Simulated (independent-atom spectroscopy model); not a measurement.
**Sr3B2S6: what X-rays and electrons would show**

Aim: from the formula and density of Sr3B2S6, work out its core-loss edges, its attenuation of X-rays, its thin-foil X-ray spectrum and its photoelectron survey.

Method: independent atoms, textbook formulas over atomic cross sections; no chemical shifts or fine structure; level and line energies, yields and scattering factors come from tables; computed with independent-atom spectroscopy model, version 2.

## (1) The sample

| Property | Result |
| --- | --- |
| formula | Sr3B2S6 |
| density | 3.065 g/cm³ (from a DFT-relaxed cell) |
| molar mass | 476.84 g/mol |
| atoms per volume | 42.6 per nm³ |

| element | atoms (%) | mass (%) |
| --- | --- | --- |
| Sr | 27.3 | 55.1 |
| B | 18.2 | 4.5 |
| S | 54.5 | 40.3 |

## (2) Energy-loss signals

Model: core-loss signal of a thin specimen = atoms x partial cross section (first Born, Dirac-Hartree-Slater continuum), each subshell from its own tabulated edge; single scattering, no white lines; K, p, d and f edges from 35 to 3200 eV, the lower partner alone where a pair is split widely.

Settings:

```json
{
  "elements": ["Sr", "B", "S"],
  "counts": [3, 2, 6],
  "density": 3.065,
  "beam_energy": 100,
  "collection_angle": 20,
  "window": 100
}
```

Units: density in g/cm³, beam_energy in keV, collection_angle in mrad, window in eV.

Result record (digits trimmed):

```text
status: converged
edge_element: ["Sr", "S", "B", "Sr", "Sr", "S"]
edge_name: ["M45", "L23", "K", "M23", "L3", "K"]
edge_energy [eV]: [134.2, 162.5, 188.0, 270.0, 1940.0, 2472.0]
edge_cross_section [b]: [83084.0, 68269.0, 16528.0, 7983.8, 164.18, 34.451]
edge_signal [% of strongest]: [60.851, 100.0, 8.0702, 5.8473, 0.12025, 0.050464]
```

Spectrum (EELS), without widths or background.

```
Sr M45 134.2      60.9 ##############################
 S L23 162.5       100 ################################
   B K 188.0      8.07 ######################
Sr M23 270.0      5.85 #####################
  Sr L3 1940     0.120 ######
    S K 2472    0.0505 ###
```
(bars on a logarithmic scale, % of the strongest)

## (3) How far X-rays get

Model: mass attenuation by the mixture rule over the Elam, Ravel and Sieber tables (photoabsorption, coherent and incoherent scattering); narrow-beam half-value layer.

Settings:

```json
{
  "elements": ["Sr", "B", "S"],
  "counts": [3, 2, 6],
  "density": 3.065,
  "photon_energy": [5, 8.048, 10, 30, 69.0, 150, 200, 256.0, 279.0, 300]
}
```

Units: density in g/cm³, photon_energy in keV.

Result record (digits trimmed):

```text
status: converged
mass_attenuation [cm^2/g]: [364.82, 100.02, 54.865, 12.747, 1.3473, 0.25212, 0.17026, 0.13303, 0.1239, 0.11723]
half_value_layer [mm]: [0.0061989, 0.022611, 0.041219, 0.17741, 1.6785, 8.9698, 13.282, 17.0, 18.253, 19.291]
photo_share [%]: [99.295, 98.185, 97.279, 96.433, 83.843, 44.565, 28.083, 17.449, 14.621, 12.561]
coherent_share [%]: [0.6899, 1.7386, 2.5649, 2.5674, 6.2395, 8.3154, 7.1762, 5.7305, 5.2133, 4.789]
incoherent_share [%]: [0.015369, 0.076016, 0.15615, 0.9992, 9.9171, 47.119, 64.741, 76.821, 80.166, 82.65]
```

With the share that passes 1 mm:

| energy (keV) | μ/ρ (cm²/g) | μ (1/cm) | half-value layer (mm) | through 1 mm |
| --- | --- | --- | --- | --- |
| 5.000 | 365 | 1120 | 0.00620 | < 1e-13 |
| 8.048 | 100 | 307 | 0.0226 | < 1e-13 |
| 10.00 | 54.9 | 168 | 0.0412 | 5.0e-08 |
| 30.00 | 12.7 | 39.1 | 0.177 | 0.020 |
| 69.00 | 1.35 | 4.13 | 1.68 | 0.66 |
| 150.0 | 0.252 | 0.773 | 8.97 | 0.93 |
| 200.0 | 0.170 | 0.522 | 13.3 | 0.95 |
| 256.0 | 0.133 | 0.408 | 17.0 | 0.96 |
| 279.0 | 0.124 | 0.380 | 18.3 | 0.96 |
| 300.0 | 0.117 | 0.359 | 19.3 | 0.96 |

## (4) EDX spectrum in the electron microscope

Model: thin-foil X-ray emission: photons = atoms x relativistic binary-encounter-Bethe cross section (averaged denominator) with Coster-Kronig feeding x tabulated yield and branching; no absorption or detector response; main K, L (from Ca) and M (from Gd) lines over 0.5 percent, close pairs merged.

Settings:

```json
{
  "elements": ["Sr", "B", "S"],
  "counts": [3, 2, 6],
  "density": 3.065,
  "beam_energy": 200.0,
  "range_end": 10
}
```

Units: density in g/cm³, beam_energy in keV, range_end in keV.

Result record (digits trimmed):

```text
status: converged
line_element: ["B", "Sr", "Sr", "Sr", "Sr", "Sr", "S", "S"]
line_name: ["Ka1+2", "Ll", "Ln", "La1+2", "Lb1", "Lb3+4", "Ka1+2", "Kb1+3"]
line_energy [keV]: [0.1833, 1.5821, 1.6493, 1.8063, 1.8718, 1.9433, 2.3074, 2.464]
line_intensity [% of strongest]: [10.757, 2.2494, 0.83279, 56.253, 24.159, 3.3451, 100.0, 6.174]
```

Spectrum (EDX); heights are relative areas.

```
B Kα1+2 0.1833      10.8 ###
   Sr Lℓ 1.582      2.25 #
   Sr Lη 1.649     0.833 
Sr Lα1+2 1.806      56.3 ##################
  Sr Lβ1 1.872      24.2 ########
Sr Lβ3+4 1.943      3.35 #
 S Kα1+2 2.307       100 ################################
 S Kβ1+3 2.464      6.17 ##
```
(% of the strongest)

## (5) Photoelectron survey

Model: photoelectron survey: area = atoms x Dirac-Hartree-Slater cross section x dipole angular factor (unpolarised) x TPP-2M path with the stated gap; tabulated elemental binding energies, no chemical shifts, flat transmission; full shells over 14 eV, above 150 eV kinetic energy and 1 percent.

Settings:

```json
{
  "elements": ["Sr", "B", "S"],
  "counts": [3, 2, 6],
  "density": 3.065,
  "photon_energy": 2984.3,
  "source_analyser_angle": 54.7,
  "valence_electrons": 48,
  "tpp_gap_parameter": 0.0
}
```

Units: density in g/cm³, photon_energy in eV, source_analyser_angle in degrees, tpp_gap_parameter in eV.

Result record (digits trimmed):

```text
status: converged
peak_element: ["Sr", "Sr", "Sr", "Sr", "Sr", "S", "S", "B", "S", "Sr", "Sr", "Sr", "Sr", "Sr", "Sr", "S"]
peak_orbital: ["4p3/2", "4p1/2", "4s", "3d5/2", "3d3/2", "2p3/2", "2p1/2", "1s", "2s", "3p3/2", "3p1/2", "3s", "2p3/2", "2p1/2", "2s", "1s"]
peak_binding [eV]: [20.1, 21.6, 38.9, 134.2, 136.0, 162.5, 163.6, 188.0, 230.9, 270.0, 280.3, 358.7, 1940.0, 2007.0, 2216.0, 2472.0]
peak_area [% of strongest]: [3.1898, 1.7111, 2.4594, 8.523, 5.926, 6.8834, 3.5444, 1.1848, 17.275, 25.8, 13.727, 15.071, 100.0, 50.579, 29.634, 78.316]
```

With kinetic energies (work function left out):

| peak | binding (eV) | kinetic (eV) | area (%) |
| --- | --- | --- | --- |
| Sr 4p3/2 | 20.1 | 2964.2 | 3.19 |
| Sr 4p1/2 | 21.6 | 2962.7 | 1.71 |
| Sr 4s | 38.9 | 2945.4 | 2.46 |
| Sr 3d5/2 | 134.2 | 2850.1 | 8.52 |
| Sr 3d3/2 | 136.0 | 2848.3 | 5.93 |
| S 2p3/2 | 162.5 | 2821.8 | 6.88 |
| S 2p1/2 | 163.6 | 2820.7 | 3.54 |
| B 1s | 188.0 | 2796.3 | 1.18 |
| S 2s | 230.9 | 2753.4 | 17.3 |
| Sr 3p3/2 | 270.0 | 2714.3 | 25.8 |
| Sr 3p1/2 | 280.3 | 2704.0 | 13.7 |
| Sr 3s | 358.7 | 2625.6 | 15.1 |
| Sr 2p3/2 | 1940.0 | 1044.3 | 100 |
| Sr 2p1/2 | 2007.0 | 977.3 | 50.6 |
| Sr 2s | 2216.0 | 768.3 | 29.6 |
| S 1s | 2472.0 | 512.3 | 78.3 |

Spectrum (XPS), without widths or background.

```
Sr 4p3/2 20.10      3.19 #
Sr 4p1/2 21.60      1.71 #
   Sr 4s 38.90      2.46 #
Sr 3d5/2 134.2      8.52 ###
Sr 3d3/2 136.0      5.93 ##
 S 2p3/2 162.5      6.88 ##
 S 2p1/2 163.6      3.54 #
    B 1s 188.0      1.18 
    S 2s 230.9      17.3 ######
Sr 3p3/2 270.0      25.8 ########
Sr 3p1/2 280.3      13.7 ####
   Sr 3s 358.7      15.1 #####
 Sr 2p3/2 1940       100 ################################
 Sr 2p1/2 2007      50.6 ################
    Sr 2s 2216      29.6 #########
     S 1s 2472      78.3 #########################
```
(% of the strongest)

## (6) Summary of results

```
                               quantity                value
                    strongest loss edge      S L23, 162.5 eV
half-value layer at 5.000 and 300.0 keV  0.00620 and 19.3 mm
               strongest thin-foil line   S Kα1+2, 2.307 keV
           strongest photoelectron peak    Sr 2p3/2, 1940 eV
```

What this shows: The strongest feature of the loss spectrum is S L23 at 162.5 eV. With 55 % of the atoms, S carries 57 % of the listed signal. Compton scattering overtakes photoabsorption between 69.00 and 150.0 keV. In the thin-foil spectrum the strongest is S Kα1+2 at 2.307 keV; S gives 52 % of the summed signal with 55 % of the atoms. In the survey the strongest is Sr 2p3/2 at 1940 eV; Sr gives 71 % of the summed signal with 27 % of the atoms. Independent atoms give no chemical shifts, near-edge structure or detector effects.
